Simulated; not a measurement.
**Mg2Sn: what changed settings do**

Aim: change settings of a sound input for Mg2Sn at random, sound and unsound, see how each run ends, and step back from each failure until it runs.

Program: an electronic-structure code. Level of theory: DFT PBE, scalar-relativistic, plane waves, PAW for the reference; the trials change it, as their inputs show. These are calculated values, not measurements.

4 further runs of the same task are left out: 1 that didn't finish, 3 set aside as unsound or not needed.

## (1) The starting structure

Symmetry: Fm-3m, No. 225, cubic system. The conventional cell has a = 6.760 Å, b = 6.760 Å, c = 6.760 Å, α = 90.00°, β = 90.00°, γ = 90.00°. Mg (site symmetry -43m) is surrounded by 4 Sn at 2.93 Å. Around Sn (site symmetry m-3m) lie 8 Mg at 2.93 Å.

As a file:

```
Mg Sn
1.0
     0.00000    3.38015    3.38015
     3.38015    0.00000    3.38015
     3.38015    3.38015    0.00000
Mg Sn
2 1
Direct
  0.25000 0.25000 0.25000
  0.75000 0.75000 0.75000
  0.00000 0.00000 0.00000
```

Source of the structure: the Materials Project (structure only). It is taken as it stands there.

## (2) The reference input

input.yaml

```yaml
crystal:
  lattice:
    - [0.0, 3.3801536934, 3.3801536934]
    - [3.3801536934, 0.0, 3.3801536934]
    - [3.3801536934, 3.3801536934, 0.0]
  atoms:
    - { symbol: Mg, position: [0.25, 0.25, 0.25] }
    - { symbol: Mg, position: [0.75, 0.75, 0.75] }
    - { symbol: Sn, position: [0.0, 0.0, 0.0] }
basis:
  ecutwfc: 420
kpoints:
  mp_grid: { grid: [4, 4, 4] }
hamiltonian:
  xc: pbe
scf:
  occupations: { method: gaussian, width: 0.1 }
output:
  forces: true
  stress: true
  eigenvalues: true
```

Its results, from an earlier run: -3290.7348 eV/atom at zero smearing, pressure 1.13 GPa, largest force 0.000 eV/Å, no gap on the mesh, in 6 SCF cycles and 3 s.

The inputs are trials, many of them unsound on purpose. Their numbers show the effect of the settings and aren't properties of the material. Energies are extrapolated to zero smearing. Many trials also carry a cap on SCF cycles, which stays when other changes are undone.

## (3) Trial 1

Edit input.yaml of step 2 so:

```diff
@@ -10,3 +10,4 @@
 basis:
-  ecutwfc: 420
+  ecutwfc: 350
+  ecutrho_ratio: 3
 kpoints:
@@ -16,3 +17,3 @@
 scf:
-  occupations: { method: gaussian, width: 0.1 }
+  occupations: { method: tetrahedron }
 output:
```

Run with:

```sh
$ dft run input.yaml --threads 1 --pin off --max-ram 1331MiB --backend cpu --events-out ev --progress --plain --runs-dir out
```

The program printed, cut to the lines that bear on the results:

```text
Warning: output.forces, output.stress, relax.cell or npt_langevin: where a Kohn–Sham band that disperses or a degenerate level is filled in part under the method tetrahedron, the forces or the stress that this run publishes need not agree with its energy (scf.occupations.method in the [...]
Warning: basis.ecutwfc = 350 eV is below the records' recommended 420 eV, and the density's cutoff is lower with it unless basis.ecutrho_ratio is high enough to keep the records' density cutoff: compare with a run at a higher cutoff
Warning: basis.ecutrho_ratio = 3 (ecutrho = 1050 eV) is below the records' recommended 1680 eV
settings of this run that can trade accuracy for cost: basis.ecutrho_ratio < 4. Do not mix this run's numbers with those of runs without the same settings; the input reference describes each key
Warning: RAYON_NUM_THREADS=1 ignored (pool sized by the plan → 1); use --threads N
band count auto-derived: 22 (N_el = 34.0; filled up to band 17; 21 by the electrons, moments and atoms)
[...]
Pseudopotentials: kind: paw
Pseudopotential: Mg, paw, valence charge 10, recommended cutoff 420 eV (normal), Mg.paw
Pseudopotential: Sn, paw, valence charge 14, recommended cutoff 420 eV (normal), Sn.paw
Functional definition: PBE
[...]
Crystal: 3 atoms, lattice volume = 77.239 Å³
Basis set: ecut = 350 eV, 1139 PW (Γ), exchange–correlation on 60×60×60 points (8 copies of the dense FFT grid, shifted against one another)
Bands: 22, of which v1, the nominal top of the filled ones, is band 17 counted from 1 (16 counted from 0)
Symmetry: 48 space group operations
Space group: Fm-3m (ITA 225), of the structure as read, at distance tolerance 4.3e-5 Å
k-points: 8 of 64
[...]
SCF iter   1: F=—  HF=-9872.192103 eV  |F-HF|=—  |Δ(HF+E_count)|=         —  Δρ=1.23e-3  dr2=2.58e-3  ethr=1.77e-3  ⟨swp⟩=6.5  Hψ=864  notcnv=0
[...]
SCF iter   8: F=-9872.189275 eV  HF=-9872.189275 eV  |F-HF|=1.67e-8  |Δ(HF+E_count)|=   3.46e-6  Δρ=7.75e-6  dr2=3.10e-8  ethr=2.94e-10  ⟨swp⟩=5.5  Hψ=619  notcnv=0
[...]
SCF converged after 8 iterations
Stability not checked: this state was not tested for a lower state beside it, because cold or Methfessel-Paxton smearing, or corrected tetrahedra, fill the levels in a way that the test cannot read (fill_not_monotonic; see scf.lower_state_search)
Free energy (F): -9872.189275 eV
[...]
E sigma→0 (E₀):  -9872.189275 eV
Entropy (-TS):   -0.000030 eV (-0.010 meV/atom)
Fermi energy:    7.006264 eV
[...]
--- Forces (eV/Å), atoms counted from 1 ---
  atom   1  Mg     0.00000000     0.00000000    -0.00000000
  atom   2  Mg     0.00000000    -0.00000000    -0.00000000
  atom   3  Sn     0.00000000     0.00000000     0.00000000
[...]
--- Stress (GPa, compression-positive) ---
        0.852168      -0.000000      -0.000000
        0.000000       0.852168       0.000000
       -0.000000      -0.000000       0.852168
  P = ⅓ Tr σ = 0.8522 GPa (8.522 kbar)
--- Band table (eV; the first three rows and the last of 8) ---
  k-point 0: bands = ["-69.5702", "-69.5690", "-36.3263", "-36.3263", "-36.3263", "-36.3194", "-36.3194", "-36.3194", "-13.8120", "-13.8120", "-13.8120", "-13.7739", "-13.7739", "-2.0239", "7.0884", "7.0884", "7.0884", "8.5130", "9.1949", "9.1949", "9.1949", "11.0769"]
[...]
settings of this run that can trade accuracy for cost: basis.ecutrho_ratio < 4. Do not mix this run's numbers with those of runs without the same settings; the input reference describes each key
```

It took 3.1 s on 1 thread of an x86-64 CPU, shared host; peak memory 0.3 GiB.

The run converges in 8 SCF iterations on 8 irreducible k-points: energy 5.00 meV per atom above the reference, pressure 0.85 GPa, no gap on the mesh. It warns that the cutoff lies under the recommended one; that forces and stress under tetrahedra may miss the energy's slope.

## (4) Trial 2

Edit input.yaml of step 2 so:

```diff
@@ -21 +21,5 @@
   eigenvalues: true
+magnetization:
+  spin_polarized: true
+  initial_magnetization: 3.0
+  spin_locking: { lock_magnetization: hard }
```

Run with:

```sh
$ dft run input.yaml --threads 1 --pin off --max-ram 1331MiB --backend cpu --events-out ev --progress --plain --runs-dir out
```

The program printed:

```text
Warning: output.stress: scf.convergence.dr2_threshold = 1e-7 eV (the SCF's general default) is looser than the 3e-10 eV advised for a printed stress (1e-10 eV for each atom of the cell: 3). What an SCF threshold leaves in a stress goes as its square root, and in the free energy as the threshold itself, and one threshold admits the most on a small cell: of the crystals measured, under no hybrid functional and no lock of the moments, on runs that ended without the residual-converged pass, on stresses that held no estimate of that error, the worst erred by over 100 MPa in a component at 1e-7 eV an atom and by under 5 at 1e-10. Set scf.convergence.dr2_threshold to 3e-10 eV or tighter. The threshold is an SCF's pass mark: one that does not reach it within its budget of iterations ends unconverged, or closes short of it on a stop that the run arms, and scf.convergence.dr2_threshold's page says what that costs each kind of run
Warning: RAYON_NUM_THREADS=1 ignored (pool sized by the plan → 1); use --threads N
Engine: dft, x86_64-unknown-linux-gnu
Pseudopotentials: kind: paw
Pseudopotential: Mg, paw, valence charge 10, recommended cutoff 420 eV (normal), Mg.paw
Pseudopotential: Sn, paw, valence charge 14, recommended cutoff 420 eV (normal), Sn.paw
Functional definition: PBE
  parameter kappa = 0.804
  parameter beta = 0.06672455060314922
  exchange = pbe_x(kappa = kappa, mu = beta*pi^2/3)
  correlation = pbe_c(beta = beta)
Crystal: 3 atoms, lattice volume = 77.239 Å³
Basis set: ecut = 420 eV, 1459 PW (Γ), exchange–correlation on 64×64×64 points (8 copies of the dense FFT grid, shifted against one another)
Bands: 23, of which v1, the nominal top of the filled ones, is band 17 counted from 1 (16 counted from 0)
Symmetry: 48 space group operations
Space group: Fm-3m (ITA 225), of the structure as read, at distance tolerance 4.3e-5 Å
Magnetic group: BNS 225.116 (UNI 1618), of the structure as read, at distance tolerance 4.3e-5 Å
k-points: 8 of 64
Non-local potential: Mg, projectors of the file, l = 0: 3, l = 1: 2, l = 2: 1
Non-local potential: Sn, projectors of the file, l = 0: 2, l = 1: 2, l = 2: 2, l = 3: 2
PAW form: soft (Blöchl's): semilocal exchange-correlation on the pseudo side does not see the compensation charge
PAW one-centre angular grid: Mg, 110 points (default); XC on 64 Gauss nodes
PAW one-centre angular grid: Sn, 590 points (default); XC on 64 Gauss nodes
Initial density: superposition of atomic densities (chi_scale 0.1, normalization cell, long waves kept (reshape's long-wave potential 0.00 eV rms))
Starting moments: Σ|m| = 3 μB on 3 of 3 sites
Initial wavefunctions: pseudopotential atomic-orbital guess
Functional: x = pbe(κ = 0.804, μ = 0.2195149727645171), c = pbe(β = 0.06672455060314922)
iter 1 solved again at ethr=8.56e-4 eV; its pass at ethr=3.10e-3 eV (dr2=2.91e-1 eV) is discarded
SCF iter   1: F=—  HF=-9867.655786 eV  |F-HF|=—  |Δ(HF+E_count)|=         —  Δρ=8.51e-2 (↑7.52e-2 ↓8.51e-2)  dr2=2.94e-1  dr2_m=4.49e0  M=3.000 μB ∫|m|=3.000 μB  β_m=0.30  ethr=8.56e-4  ⟨swp⟩=1.0  Hψ=2266  notcnv=0
preconditioner: auto → Kerker (q_TF=auto, 2.380 Å⁻¹)  [metal: Δε(μ)=0.094 eV  Ē_g=8.252 eV  σ=0.100 eV  W_gap=0.49  n_scr=14 (ndim 8)  ℏωp=12.0 eV  f_vac=0.004  D(μ)=4.78/eV (n_scr^D=58)]
spin=Collinear: Kerker preconditioning applied to the charge; magnetization (m = ρ↑ − ρ↓) channel mixes plain (no charge-response kernel on spin).
SCF iter   2: F=—  HF=-9868.237509 eV  |F-HF|=—  |Δ(HF+E_count)|=   5.82e-1  Δρ=6.02e-2 (↑5.34e-2 ↓6.02e-2)  dr2=1.50e-1  dr2_m=2.25e0  M=3.000 μB ∫|m|=3.000 μB  β_m=0.65  ethr=8.56e-4  ⟨swp⟩=2.5  Hψ=549  notcnv=0
SCF iter   3: F=—  HF=-9868.851563 eV  |F-HF|=—  |Δ(HF+E_count)|=   6.14e-1  Δρ=1.27e-3 (↑1.27e-3 ↓8.59e-4)  dr2=2.94e-3  dr2_m=1.07e-4  M=3.000 μB ∫|m|=3.000 μB  β_m=0.71  ethr=4.42e-4  ⟨swp⟩=2.9  Hψ=740  notcnv=0
SCF iter   4: F=—  HF=-9868.852423 eV  |F-HF|=—  |Δ(HF+E_count)|=   8.60e-4  Δρ=5.76e-4 (↑5.76e-4 ↓4.84e-4)  dr2=8.16e-4  dr2_m=1.53e-5  M=3.000 μB ∫|m|=3.000 μB  β_m=0.85  ethr=8.65e-6  ⟨swp⟩=1.6  Hψ=461  notcnv=0
SCF iter   5: F=—  HF=-9868.852761 eV  |F-HF|=—  |Δ(HF+E_count)|=   3.38e-4  Δρ=1.12e-4 (↑1.02e-4 ↓1.12e-4)  dr2=6.47e-5  dr2_m=4.31e-7  M=3.000 μB ∫|m|=3.000 μB  β_m=0.93  ethr=2.40e-6  ⟨swp⟩=2.3  Hψ=464  notcnv=0
SCF iter   6: F=—  HF=-9868.852773 eV  |F-HF|=—  |Δ(HF+E_count)|=   1.17e-5  Δρ=3.72e-5 (↑2.34e-5 ↓3.72e-5)  dr2=5.45e-6  dr2_m=9.80e-8  M=3.000 μB ∫|m|=3.000 μB  β_m=0.96  ethr=1.90e-7  ⟨swp⟩=2.1  Hψ=455  notcnv=0
SCF iter   7: F=—  HF=-9868.852775 eV  |F-HF|=—  |Δ(HF+E_count)|=   2.06e-6  Δρ=1.27e-5 (↑8.45e-6 ↓1.27e-5)  dr2=5.95e-7  dr2_m=1.51e-8  M=3.000 μB ∫|m|=3.000 μB  β_m=0.98  ethr=1.60e-8  ⟨swp⟩=2.2  Hψ=476  notcnv=0
SCF iter   8: F=—  HF=-9868.852776 eV  |F-HF|=—  |Δ(HF+E_count)|=   4.31e-7  Δρ=4.12e-6 (↑2.56e-6 ↓4.12e-6)  dr2=8.78e-8  dr2_m=9.21e-10  M=3.000 μB ∫|m|=3.000 μB  β_m=0.99  ethr=2.94e-10  ⟨swp⟩=6.9  Hψ=1689  notcnv=0
SCF iter   9: F=-9868.852776 eV  HF=-9868.852776 eV  |F-HF|=3.46e-10  |Δ(HF+E_count)|=   2.09e-8  Δρ=1.08e-6 (↑6.14e-7 ↓1.08e-6)  dr2=2.51e-9  dr2_m=1.49e-10  M=3.000 μB ∫|m|=3.000 μB  ethr=2.58e-10  ⟨swp⟩=4.6  Hψ=1185  notcnv=0
SCF 1 converged in 9 iterations: F = -9868.852776 eV  dr2 = 2.51e-9
SCF converged after 9 iterations
Stability checked in part: among states of this total moment the steps that led to this state did not find it unstable. No probe was made; neither looks for a lower state of another moment (fixed_total_moment; see scf.lower_state_search)
Magnetization: 3.0000 μB (18.5000 up, 15.5000 down)
Absolute magnetization: 3.0000 μB (∫|ρ↑−ρ↓|, with the PAW one-centre terms)
Spin contamination: 0.0015 ħ² per cell (⟨S²⟩ above its minimum at these occupations)
Per-site moments (μB) at R_I (Å): [(0.3541252217959633, 1.2075108239618313), (0.35412522179596323, 1.2075108239618313), (0.523081998560245, 1.2075108239618313)]
Free energy (F): -9868.852776 eV
Harris-Foulkes:  -9868.852776 eV  (|F-HF|=3.46e-10)
Internal energy: -9868.830008 eV  (E = F + TS)
E sigma→0 (E₀):  -9868.841392 eV
Entropy (-TS):   -0.022767 eV (-7.589 meV/atom)
Fermi energy:    6.927422 (↑ 9.095445, ↓ 4.759399) eV
--- Per-component energies (eV) ---
  E_band       = -828.592462
  E_kinetic    = 341.113886
  E_local      = -4380.540181  (includes V_loc(G=0)·N_el)
  E_nonlocal   = 159.558474
  E_hartree    = 1817.407495
  E_xc         = -440.700419
  E_vxc        = -171.249001  (∫ρ·V_xc dr)
  E_paw        = -4721.626781  (= ΣΔE_a)
  E_vpaw       = -412.290613  (= ΣTr[D̂ρ^β])
  E_aug_tail   = -0.000010  (compensation charges beyond the density's cutoff)
  E_ewald      = -2644.042472
  E_smearing   = -0.022767  (= −TS)
  E_closure    = 0.000000  (closes the sum)
  Σ components = -9868.852776   (vs F -9868.852776, Δ=0.00e0)
--- Forces (eV/Å), atoms counted from 1 ---
  atom   1  Mg    -0.00000000     0.00000000    -0.00000000
  atom   2  Mg     0.00000000    -0.00000000    -0.00000000
  atom   3  Sn    -0.00000000    -0.00000000     0.00000000
  max |Σ_I F_I| component: 2.08e-17 eV/Å
--- Stress (GPa, compression-positive) ---
        7.454329      -0.000000       0.000000
        0.000000       7.454329       0.000000
        0.000000       0.000000       7.454329
  P = ⅓ Tr σ = 7.4543 GPa (74.543 kbar)
--- Band table (eV; the first three rows and the last of 16) ---
  k-point 0 ↑: bands = ["-69.2408", "-69.2396", "-36.0049", "-36.0049", "-36.0049", "-35.9974", "-35.9974", "-35.9974", "-14.7949", "-14.7949", "-14.7949", "-14.7537", "-14.7537", "-2.8495", "6.2238", "6.2238", "6.2238", "7.7439", "8.5882", "8.5882", "8.5882", "10.6776", "11.8615"]
  k-point 1 ↑: bands = ["-69.2407", "-69.2398", "-36.0039", "-36.0038", "-36.0038", "-35.9986", "-35.9985", "-35.9985", "-14.7948", "-14.7933", "-14.7933", "-14.7535", "-14.7535", "-2.3787", "3.3918", "5.7396", "5.7396", "7.5050", "9.0638", "9.0638", "10.8168", "10.9715", "10.9715"]
  k-point 2 ↑: bands = ["-69.2402", "-69.2402", "-36.0014", "-36.0012", "-36.0012", "-36.0012", "-36.0012", "-36.0012", "-14.7947", "-14.7918", "-14.7918", "-14.7531", "-14.7531", "-1.6459", "1.5766", "5.4304", "5.4304", "7.1079", "8.6683", "8.6683", "10.4354", "13.3125", "13.3125"]
  k-point 7 ↓: bands = ["-69.1520", "-69.1520", "-35.9088", "-35.9086", "-35.9041", "-35.9041", "-35.8997", "-35.8996", "-14.6557", "-14.6557", "-14.6515", "-14.6227", "-14.6206", "-0.2636", "3.7505", "3.7505", "4.8896", "10.3221", "10.5304", "10.5304", "10.9773", "15.1903", "15.1903"]
```

Wall time 5.3 s (1 thread of an x86-64 CPU, shared host); peak memory 0.33 GiB.

The run converges in 9 SCF iterations on 8 irreducible k-points: energy 1.12 eV per atom above the reference, pressure 7.45 GPa, no gap on the mesh, cell moment 3.00 μB.

## (5) Trial 3

Edit input.yaml of step 2 so:

```diff
@@ -8,3 +8,3 @@
     - { symbol: Mg, position: [0.75, 0.75, 0.75] }
-    - { symbol: Sn, position: [0.0, 0.0, 0.0] }
+    - { symbol: Sn2+, position: [0.0, 0.0, 0.0] }
 basis:
@@ -17,2 +17,9 @@
   occupations: { method: gaussian, width: 0.1 }
+  mixing:
+    algorithm: broyden
+    beta: 0.92
+    ndim: 12
+    preconditioner: kerker_dos
+  initial_density: { chi_scale: 0, normalization: atom }
+  max_iter: 71
 output:
```

Run with:

```sh
$ dft run input.yaml --threads 1 --pin off --max-ram 1331MiB --backend cpu --events-out ev --progress --plain --runs-dir out
```

The program printed:

```text
Error: YAML parse error: error: line 9 column 17: `Sn2+` is not an element symbol (H … Og, case-exact)
  --> <input>:9:17
   |
 7 |     - { symbol: Mg, position: [0.25, 0.25, 0.25] }
 8 |     - { symbol: Mg, position: [0.75, 0.75, 0.75] }
 9 |     - { symbol: Sn2+, position: [0.0, 0.0, 0.0] }
   |                 ^ `Sn2+` is not an element symbol (H … Og, case-exact)
10 | basis:
11 |   ecutwfc: 420
   |
```

Run time: 0.05 s. Hardware: 1 thread, shared host; peak memory 0.05 GiB.

The program refuses the input.

## (6) Trial 3, with the structure set back

Edit input.yaml of step 5 so:

```diff
@@ -8,3 +8,3 @@
     - { symbol: Mg, position: [0.75, 0.75, 0.75] }
-    - { symbol: Sn2+, position: [0.0, 0.0, 0.0] }
+    - { symbol: Sn, position: [0.0, 0.0, 0.0] }
 basis:
```

Run with:

```sh
$ dft run input.yaml --threads 1 --pin off --max-ram 1331MiB --backend cpu --events-out ev --progress --plain --runs-dir out
```

The program printed, cut to the lines that bear on the results:

```text
Warning: RAYON_NUM_THREADS=1 ignored (pool sized by the plan → 1); use --threads N
[...]
Pseudopotentials: kind: paw
Pseudopotential: Mg, paw, valence charge 10, recommended cutoff 420 eV (normal), Mg.paw
Pseudopotential: Sn, paw, valence charge 14, recommended cutoff 420 eV (normal), Sn.paw
Functional definition: PBE
[...]
Crystal: 3 atoms, lattice volume = 77.239 Å³
Basis set: ecut = 420 eV, 1459 PW (Γ), exchange–correlation on 64×64×64 points (8 copies of the dense FFT grid, shifted against one another)
Bands: 21, of which v1, the nominal top of the filled ones, is band 17 counted from 1 (16 counted from 0)
Symmetry: 48 space group operations
Space group: Fm-3m (ITA 225), of the structure as read, at distance tolerance 4.3e-5 Å
k-points: 8 of 64
[...]
SCF iter   1: F=—  HF=-9872.483226 eV  |F-HF|=—  |Δ(HF+E_count)|=         —  Δρ=2.69e-2  dr2=1.12e0  ethr=3.10e-3  ⟨swp⟩=5.9  Hψ=824  notcnv=0
[...]
SCF iter   7: F=-9872.205639 eV  HF=-9872.205639 eV  |F-HF|=1.73e-9  |Δ(HF+E_count)|=   2.52e-7  Δρ=6.78e-6  dr2=5.47e-8  ethr=2.94e-10  ⟨swp⟩=4.8  Hψ=860  notcnv=0
[...]
SCF converged after 7 iterations
Stability not checked: this state was not tested for a lower state beside it, because the mixer in use, unlike msr1, does not test its closes by its own steps (another_mixer; see scf.mixing.algorithm and scf.lower_state_search)
Free energy (F): -9872.205639 eV
[...]
E sigma→0 (E₀):  -9872.204281 eV
Entropy (-TS):   -0.002714 eV (-0.905 meV/atom)
Fermi energy:    6.978148 eV
[...]
--- Forces (eV/Å), atoms counted from 1 ---
  atom   1  Mg     0.00000000    -0.00000000     0.00000000
  atom   2  Mg     0.00000000    -0.00000000     0.00000000
  atom   3  Sn    -0.00000000     0.00000000     0.00000000
[...]
--- Stress (GPa, compression-positive) ---
        1.128854       0.000000       0.000000
       -0.000000       1.128854       0.000000
       -0.000000       0.000000       1.128854
  P = ⅓ Tr σ = 1.1289 GPa (11.289 kbar)
--- Band table (eV; the first three rows and the last of 8) ---
[... band rows left out ...]
[...]
```

It took 2.6 s on 1 thread of an x86-64 CPU, shared host; peak memory 0.3 GiB.

The run converges in 7 SCF iterations on 8 irreducible k-points: the reference's energy to 0.01 meV per atom, pressure 1.13 GPa, no gap on the mesh.

## (7) Trial 4

Edit input.yaml of step 2 so:

```diff
@@ -11,2 +11,3 @@
   ecutwfc: 420
+  xc_grid: 3
 kpoints:
@@ -16,3 +17,4 @@
 scf:
-  occupations: { method: gaussian, width: 0.1 }
+  occupations: { method: fixed }
+  max_iter: 80
 output:
```

Run with:

```sh
$ dft run input.yaml --threads 1 --pin off --max-ram 1331MiB --backend cpu --events-out ev --progress --plain --runs-dir out
```

The program printed, cut to the lines that bear on the results:

```text
Warning: RAYON_NUM_THREADS=1 ignored (pool sized by the plan → 1); use --threads N
[...]
Pseudopotentials: kind: paw
Pseudopotential: Mg, paw, valence charge 10, recommended cutoff 420 eV (normal), Mg.paw
Pseudopotential: Sn, paw, valence charge 14, recommended cutoff 420 eV (normal), Sn.paw
Functional definition: PBE
[...]
Crystal: 3 atoms, lattice volume = 77.239 Å³
Basis set: ecut = 420 eV, 1459 PW (Γ), exchange–correlation on 96×96×96 points (27 copies of the dense FFT grid, shifted against one another)
Bands: 21, of which v1, the nominal top of the filled ones, is band 17 counted from 1 (16 counted from 0)
Symmetry: 48 space group operations
Space group: Fm-3m (ITA 225), of the structure as read, at distance tolerance 4.3e-5 Å
k-points: 8 of 64
[...]
SCF iter   1: F=—  HF=-9872.189089 eV  |F-HF|=—  |Δ(HF+E_count)|=         —  Δρ=1.26e-3  dr2=2.58e-3  ethr=1.77e-3  ⟨swp⟩=5.0  Hψ=694  notcnv=0  defer=8
[...]
SCF iter   6: F=-9872.188016 eV  HF=-9872.188016 eV  |F-HF|=1.65e-9  |Δ(HF+E_count)|=   1.07e-8  Δρ=1.57e-6  dr2=1.33e-9  ethr=9.04e-11  ⟨swp⟩=4.6  Hψ=805  notcnv=0
[...]
SCF converged after 6 iterations
Free energy (F): -9872.188016 eV
[...]
E sigma→0 (E₀):  -9872.188016 eV
Fermi energy:    7.088143 eV
[...]
--- Forces (eV/Å), atoms counted from 1 ---
  atom   1  Mg    -0.00000000    -0.00000000    -0.00000000
  atom   2  Mg    -0.00000000     0.00000000    -0.00000000
  atom   3  Sn    -0.00000000     0.00000000    -0.00000000
[...]
--- Stress (GPa, compression-positive) ---
        0.843559      -0.000000      -0.000000
        0.000000       0.843559      -0.000000
       -0.000000       0.000000       0.843559
  P = ⅓ Tr σ = 0.8436 GPa (8.436 kbar)
--- Band table (eV; the first three rows and the last of 8) ---
  k-point 0: bands = ["-69.5690", "-69.5678", "-36.3250", "-36.3250", "-36.3250", "-36.3179", "-36.3179", "-36.3179", "-13.8101", "-13.8101", "-13.8101", "-13.7721", "-13.7721", "-2.0237", "7.0881", "7.0881", "7.0881", "8.5130", "9.1948", "9.1948", "9.1948"]
[...]
```

Wall time 3.1 s (1 thread of an x86-64 CPU, shared host); peak memory 0.34 GiB.

The run converges in 6 SCF iterations on 8 irreducible k-points: energy 5.42 meV per atom above the reference, pressure 0.84 GPa, no gap on the mesh. It warns that bands overlap at the filling.

(Continued in part 2 of 2.)
